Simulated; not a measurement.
The system is CsH.

```
Cs H
1.0
     3.81841    0.00000    0.00000
     0.00000    3.81841    0.00000
     0.00000    0.00000    3.81841
Cs H
1 1
Direct
  0.00000 0.00000 0.00000
  0.50000 0.50000 0.50000
```

The cell comes from a database or a generator and needn't be the stable form of this composition.

Base run:

- Program: an electronic-structure code
- Functional: PBEsol
- Potentials or basis: built-in PAW
- Cutoff: 420 eV (not typed: the program's choice for these potentials)
- k mesh: 4 × 4 × 4
- Occupations: fermi-dirac, width 0.05 eV
- Spin: no spin polarisation

Its results: band gap on the k mesh 2.45 eV, indirect (least direct gap 2.58 eV); pressure -0.9 GPa.

The run is repeated on the same cell with these changes: functional from PBEsol to r2SCAN; cutoff from 420 eV (not typed: the program's choice for these potentials) to 500 eV (not typed: the program's choice for these potentials). What comes out?

Band gap on the k mesh 3.18 eV, direct; pressure 0.0 GPa.

r2SCAN gives the wider gap, since meta-GGAs in the generalised Kohn-Sham scheme recover part of the derivative discontinuity.

Caveats: spin-orbit coupling is left out, which moves the levels of the heavy elements; the PAW data sets come from PBE, with cores solved anew for the run's functional, which leaves a small shift of forces and pressure.

Wall-clock times with 2 atoms in the input: PBEsol band structure, 1.2 s; r2SCAN band structure, 2.4 s. They ran on 2 threads of Intel Xeon Platinum 8259CL (Skylake/Cascade Lake). Launch command: `dft run input.yaml --threads 2 --pin off --max-ram 5632MiB --backend cpu --events-out ev --progress --plain --runs-dir out`. Each time covers all that its run computed. The hosts were shared, and the program was a development build.
